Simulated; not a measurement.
# CH₃COOH on several surfaces: where does it stick?

Plane-wave DFT, PBE+D3(BJ), scalar-relativistic PAW potentials, cutoff 420 eV, no spin-orbit coupling; no spin polarisation. One CH₃COOH on the relaxed slab of each surface, relaxed from 2 starts; the lowest end is kept. E_ads counts from the clean slab and the free molecule, negative is bound, no zero-point or thermal terms.

```csv
surface,area per molecule (Å²),slab thickness (Å)
"ZrS₂ (P-3m1)(001), top plane S",46,2.9
"Mg₂Si (Fm-3m)(111), top plane Mg",68,5.4
"Mo (Im-3m)(110), top plane Mo",62,4.4
```

Order the surfaces by binding, and say what becomes of the molecule.

```tsv
surface	E_ads (eV)	ends as	lowest atom over the slab (Å)
Mg₂Si (Fm-3m)(111), top plane Mg	-1.15	one piece	1.38
Mo (Im-3m)(110), top plane Mo	-0.89	one piece	2.18
ZrS₂ (P-3m1)(001), top plane S	-0.32	one piece	2.38
```

What does that mean for selective growth or etching at 500 K?

Where it stays in one piece the residence time is τ = 10⁻¹³ s × exp(−E_ads/k_BT): Mg₂Si (Fm-3m)(111), top plane Mg 10^-1 s, Mo (Im-3m)(110), top plane Mo 10^-4 s, ZrS₂ (P-3m1)(001), top plane S 10^-10 s. The spread of 0.83 eV between the strongest and the weakest surface is 19 k_BT, which favours Mg₂Si (Fm-3m)(111), top plane Mg. Selectivity in a process also hangs on barriers, coverage, defects and the groups that really cover the surface; few starts were tried, so lower ends can exist.

Spin was left out for Mo (Im-3m)(110), top plane Mo, where a magnetic state may lie lower. Slabs are thin, meshes coarse (errors of a tenth or two of an eV), and their faces ideal or simply closed, not reconstructed as in a reactor.

Cost: about 460 core-minutes for the runs cited, on Intel Xeon Platinum 8175M (Skylake/Cascade Lake), AMD EPYC 7R13 Processor (Zen 3), Intel Xeon Platinum 8488C (Sapphire Rapids) (shared hosts).